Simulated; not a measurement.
TiCo:

```
Co Ti
1.0
     2.98611    0.00000    0.00000
     0.00000    2.98611    0.00000
     0.00000    0.00000    2.98611
Co Ti
1 1
Direct
  0.50000 0.50000 0.50000
  0.00000 0.00000 0.00000
```

The cell comes from a database or a generator and needn't be the stable form of this composition.

Program: an electronic-structure code. Alike in all runs: task single point; level PBEsol; potentials or basis built-in PAW; cell as given; k mesh 8 × 8 × 8; cutoff (eV) 420; smearing fermi-dirac 0.05 eV.

Task: Order these runs on this cell by their pressure, lowest first.
A. spin collinear, program default start; fixed moment (μB) 0.0
B. spin collinear, ferromagnetic start; fixed moment (μB) 4.5
C. spin collinear, ferromagnetic start; fixed moment (μB) 0.8
D. spin collinear, ferromagnetic start; fixed moment (μB) 6.0
E. spin collinear, ferromagnetic start; fixed moment (μB) 1.5

Result: A (-9.5 GPa), C (-7.3 GPa), E (-5.2 GPa), B (18.8 GPa), D (37.3 GPa).

Caveats: the total moment is fixed, so each spin has its own Fermi level; the PAW data sets come from PBE, with cores solved anew for the run's functional, which leaves a small shift of forces and pressure; the thresholds are loose for stress; the pressure on the cell as given is tens of GPa (some runs).

Timing: 5 timed runs behind this (PBEsol single point; inputs of 2 atoms) took 0.92 to 2.1 s of wall time each (median 1.8 s), on 2 threads of Arm Neoverse V2. Launch command: `dft run input.yaml --threads 2 --pin off --max-ram 5632MiB --backend cpu --events-out ev --progress --plain --runs-dir out`. The hosts were shared with other jobs. The program was a development build.
